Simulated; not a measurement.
# EuSn3, space group Pm-3m: a comparison of functionals at one structure

Computed with the DFT code, driven from Python.

Input file `eusn3.cif`:
```cif
data_EuSn3
_cell_length_a 4.764414
_cell_length_b 4.764414
_cell_length_c 4.764414
_cell_angle_alpha 90.00000
_cell_angle_beta 90.00000
_cell_angle_gamma 90.00000
_symmetry_space_group_name_H-M 'P 1'
_symmetry_Int_Tables_number 1
loop_
_symmetry_equiv_pos_as_xyz
'x, y, z'
loop_
_atom_site_label
_atom_site_type_symbol
_atom_site_fract_x
_atom_site_fract_y
_atom_site_fract_z
Eu1 Eu    0.000000    0.000000    0.000000
Sn2 Sn    0.000000    0.500000    0.500000
Sn3 Sn    0.500000    0.500000    0.000000
Sn4 Sn    0.500000    0.000000    0.500000
```

The cells in order, each with its output:

In [1]:
```python
import dft
from ase.io import read
```

In [2]:
```python
atoms = read("eusn3.cif")
structure = dft.Crystal.from_ase(atoms).moments(Eu=9.1)

[site.symbol for site in structure.resolved().sites]
```
Out [2]:
```text
['Eu', 'Sn', 'Sn', 'Sn']
```

In [3]:
```python
base = structure.calculation()
base = base.occupations("Fermi-Dirac")
base = base.spin("collinear")
base = base.kpoints(5)
base = base.stress()
```

In [4]:
```python
rows = []
for value in ["blyp", "rpbe", "r2scan"]:
    summary = base.functional(value).run(threads=1, pin="off").report
    rows.append((value, summary["free_energy_ev"] / len(summary["lattice"]["sites"]), summary["n_iterations"], sum(summary["stress_gpa"][i][i] for i in range(3)) / 3, summary["magnetization_mub"], summary["n_kpoints"]))
```
```text
DeckWarning: basis.ecutwfc = 420 eV, auto-derived from the records' recommended cutoffs: set by Eu (normal level)
DeckWarning: where an SCF of this run starts from atoms to list the orders of its open shells, Eu (site 0, from 0) starts with 6.32 μB on its 4f shell and 0.68 μB on its 5d shell, in the place of the 9.10 μB that the deck gives it: its open shells can hold no more by Hund's first rule. To start from spheres of the given moment, type scf.initial_density.shell_occupations: []
DeckWarning: basis.ecutwfc = 500 eV, auto-derived from the records' recommended cutoffs: set by Eu (their level for a meta-GGA)
```

In [5]:
```python
print("  functional   F/atom (eV)    iterations       P (GPa)  moment (muB)      k-points")
for row in rows:
    print(f"{str(row[0]):>12s}  {row[1]:12.5f}  {row[2]:12d}  {row[3]:12.3f}  {row[4]:12.3f}  {row[5]:12d}")
```
```text
  functional   F/atom (eV)    iterations       P (GPa)  moment (muB)      k-points
        blyp   -6727.60181            13         4.742         6.761            10
        rpbe   -6719.34734            12         2.322         6.787            10
      r2scan   -6724.47782            16        -0.164         6.896            10
```

From lowest to highest: r2SCAN (-0.2 GPa), RPBE (2.3 GPa) and BLYP (4.7 GPa). At a fixed cell a lower pressure usually means a smaller equilibrium volume, so r2SCAN prefers the smallest cell and BLYP the largest.

What to keep in mind:
- Open f shells: without a Hubbard U, without spin-orbit coupling; the state reached hangs on the start and needn't be the lowest.
- BLYP can be off by several per cent in the lattices of metals, and by several GPa in the pressure at a fixed cell.
- The mesh is modest for a metal, so energies can be off by several to tens of meV an atom and pressures by half a GPa or more; differences at equal mesh fare better.
- The overall sign of a collinear moment is arbitrary, and semilocal functionals can give small moments to compounds that are paramagnetic.
- Pressure is positive in compression.
- r2SCAN tends to overestimate the moments of itinerant magnets.
- This cell is a computed structure, which may not be the phase found in nature.
- Warnings are shown shortened and without file and line.
- Total energies of different functionals can't be compared; pressures, moments and gaps at this one structure can.
- Run time: 38 s on 1 thread of Arm Neoverse V2 (shared host), peak memory 0.79 GiB.

(Lines on the test bed's own set-up are left out of the output.)
